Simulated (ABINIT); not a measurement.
Crystal: SiC (Moissanite 3C).

```
Si C
1.0
     0.00000    2.17900    2.17900
     2.17900    0.00000    2.17900
     2.17900    2.17900    0.00000
Si C
1 1
Direct
  0.00000 0.00000 0.00000
  0.75000 0.75000 0.75000
```

Base run:

- Program: ABINIT 10.8.3 (patched build)
- Functional: PBE
- Potentials or basis: PseudoDojo NC SR PBE v0.4.1 standard
- Cutoff: 1007 eV
- k mesh: 6 × 6 × 6, with 4 shifts
- Occupations: fixed
- Spin: no spin polarisation

Its results: pressure 3.0 GPa.

Question: The run is repeated on the same cell with these changes: functional from PBE to LDA; potentials or basis from PseudoDojo NC SR PBE v0.4.1 standard to PseudoDojo NC SR LDA v0.4.1 standard. What comes out?

Answer: Pressure -5.2 GPa.

Caveats: the cell is more than 3 GPa from zero pressure, which shifts response properties (some runs).

Not every run made on this cell is shown here.

Time and hardware: of two timed runs behind this (inputs of 2 atoms), the shorter needed 70 s of wall time and the longer 3.4 min, on one thread of Arm Neoverse V2 or Intel Xeon at 2.5 GHz (Skylake/Cascade Lake). The hosts were shared, so the times are rough.
